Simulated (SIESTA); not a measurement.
Crystal: Te2Pd (Merenskyite).

```xyz
3
Lattice="4.0365 0.0000 0.0000 -2.0183 3.4957 0.0000 0.0000 0.0000 5.1262" Properties=species:S:1:pos:R:3 pbc="T T T"
Te    2.0183    1.1652    3.8446
Te    0.0000    2.3305    1.2815
Pd    0.0000    0.0000    0.0000
```

```yaml
Program: SIESTA 5.4.2
Task: relaxation of cell and atoms
Functional: PBEsol
Potentials_or_basis: PseudoDojo 0.4 standard (PBEsol files)
Basis: DZP (energy shift 0.003 Ry; two zetas on semicore shells)
Grid_cutoff: 800 Ry
Energy_shift: 0.003 Ry
k_mesh: 6 × 6 × 4
Occupations: fermi-dirac, width 0.05 eV
Spin: no spin polarisation
```

At the start: pressure 5.1 GPa; volume 24.11 Å³/atom.

Q: How do energy, volume and symmetry change on relaxing?

A: Over 8 steps the energy falls by 39.1 meV/atom and the volume is 24.44 Å³/atom (+1.4 %); space group P-3m1 (No. 164, to 0.05 Å).

The path:
| step | energy change (eV) | largest force (eV/Å) | pressure (GPa) | volume (Å³) |
| --- | --- | --- | --- | --- |
| 1 | 0.0000 | 1.1672 | 5.14 | 72.33 |
| 2 | -0.0591 | 0.8086 | 3.34 | 72.75 |
| 3 | -0.1158 | 0.1421 | 0.27 | 73.62 |
| 4 | -0.1163 | 0.0286 | -0.60 | 73.85 |
| 5 | -0.1162 | 0.0459 | -0.59 | 73.78 |
| 6 | -0.1169 | 0.0430 | -0.15 | 73.35 |
| 7 | -0.1172 | 0.0254 | -0.08 | 73.34 |
| 8 | -0.1174 | 0.0039 | 0.02 | 73.32 |

Final structure:
```xyz
3
Lattice="4.0528 -0.0001 0.0000 -2.0265 3.5098 0.0000 0.0000 0.0000 5.1549" Properties=species:S:1:pos:R:3 pbc="T T T"
Te    2.0264    1.1698    3.7690
Te   -0.0001    2.3399    1.3859
Pd    0.0000    0.0000    0.0000
```

Caveat: the basis of atomic orbitals isn't converged, which shifts pressures, moduli and gaps.

The PBEsol cell relaxation behind this (3 atoms in its input) took 8.1 min (wall time) on one thread of Intel Xeon Platinum 8259CL (Skylake/Cascade Lake). Launch command: `siesta Te2Pd.fdf > Te2Pd.out 2>&1`. The host was shared with other jobs, which can slow a run.
